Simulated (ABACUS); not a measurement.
Crystal: VO2.

```
V O
1.0
     2.51207   -1.53360    0.00000
     2.51207    1.53360    0.00000
    -1.55291    0.00000    4.80323
V O
1 2
Direct
  0.00000 0.00000 0.00000
  0.26167 0.26167 0.79892
  0.73833 0.73833 0.20108
```

The cell comes from a database or a generator and needn't be the stable form of this composition.

- Program: ABACUS 3.10.1
- Task: single point
- Functional: PBE
- Potentials or basis: PseudoDojo NC SR 0.4.1 PBE standard
- Cutoff: 1143 eV
- Density cutoff: 4572 eV
- Basis: plane waves
- k mesh: 10 × 10 × 6
- Occupations: fermi-dirac, width 0.05 eV
- Spin: collinear spin, ferromagnetic start
- Starting moments: [2.0, 0.0, 0.0] μB

On this cell: pressure -7.7 GPa; largest force 0.564 eV/Å; net moment 1.00 μB per cell; band gap on the k mesh none (metal or under the smearing width).

The same run follows on a disturbed copy (atoms moved at random, drawn with an rms of 0.05 Å):

```
CELL_PARAMETERS angstrom
2.51207 -1.53360 0.00000
2.51207 1.53360 0.00000
-1.55291 0.00000 4.80323
ATOMIC_POSITIONS crystal
V 0.98061 0.00650 0.00618
O 0.25115 0.26963 0.79480
O 0.74762 0.73799 0.19751
```

**Question.** What does the disturbed cell give?

**Answer.** The energy (extrapolated to zero smearing) moves by +10.5 meV/atom; pressure -6.6 GPa; largest force 1.111 eV/Å; net moment 1.00 μB per cell; band gap on the k mesh none (metal or under the smearing width).

Forces on the atoms (eV/Å):
```
V    0.048  0.146 -1.101
O    0.390 -0.230  0.983
O   -0.438  0.085  0.118
```

Stress tensor (GPa, compression positive):
```
 -6.01  -0.01  -3.37
 -0.01 -10.66   1.33
 -3.37   1.33  -3.06
```

Caveats: semilocal functionals often make such compounds metallic where correlation or magnetic order opens a gap, which also shifts bond lengths.

Timing: of two timed runs behind this (PBE single point; inputs of 3 atoms), the shorter took 98 s of wall time and the longer 2.9 min, on 4 MPI ranks of Intel Xeon 6975P-C (Granite Rapids). Launch command: `OMP_NUM_THREADS=1 mpirun -np 4 abacus > log`. The hosts were shared, so the times are rough.
